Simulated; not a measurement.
Straining YRh

Level of theory: DFT PBEsol, scalar-relativistic, plane waves, PAW. Settings: 420 eV cutoff, 16×16×16 k-mesh, Gaussian smearing of 0.10 eV, no spin polarisation.

Starting point, cell and atoms relaxed:

```yaml
crystal:
  lattice:
    - [3.38340, 0.00000, 0.00000]
    - [0.00000, 3.38340, 0.00000]
    - [0.00000, 0.00000, 3.38340]
  atoms:
    - { symbol: Y, position: [0.50000, 0.50000, 0.50000] }
    - { symbol: Rh, position: [0.00000, 0.00000, 0.00000] }
```

Deformation: biaxial strain in the a-b plane, with the length and tilt of c and the atoms relaxed, all within the symmetry that the strain leaves. Energies are extrapolated to zero smearing.

| strain (%) | ΔE (meV/atom) | a (Å) | b (Å) | c (Å) |
| --- | --- | --- | --- | --- |
| -6.0 | 66.1 | 3.180 | 3.180 | 3.630 |
| -4.0 | 26.2 | 3.248 | 3.248 | 3.548 |
| -2.0 | 4.0 | 3.316 | 3.316 | 3.472 |
| +0.0 | 0.0 | 3.383 | 3.383 | 3.383 |
| +2.0 | 6.1 | 3.451 | 3.451 | 3.308 |
| +4.0 | 29.8 | 3.519 | 3.519 | 3.258 |
| +6.0 | 72.7 | 3.586 | 3.586 | 3.221 |

Q: Does one stiffness describe the whole range?

A: No: the innermost pair of points gives (1/V) d²E/dε² = 208 GPa and a cubic fit over all points 327 GPa, so terms beyond the third order count over this range.

Q: How does the free axis c answer a small strain?

A: Between the innermost points its strain is -1.22 times the applied one.

Wall time of the runs with 2 atoms in the input, where recorded: PBEsol single point, 5.4 s; PBEsol cell relaxation (6 runs), 71 to 79 s each. They ran on one thread of Arm Neoverse V1. Launch command: `dft run input.yaml --threads 1 --pin off --max-ram 2560MiB --backend cpu --events-out ev --progress --plain --runs-dir out`. This isn't a like-for-like benchmark. The hosts were shared, and the program was a development build.
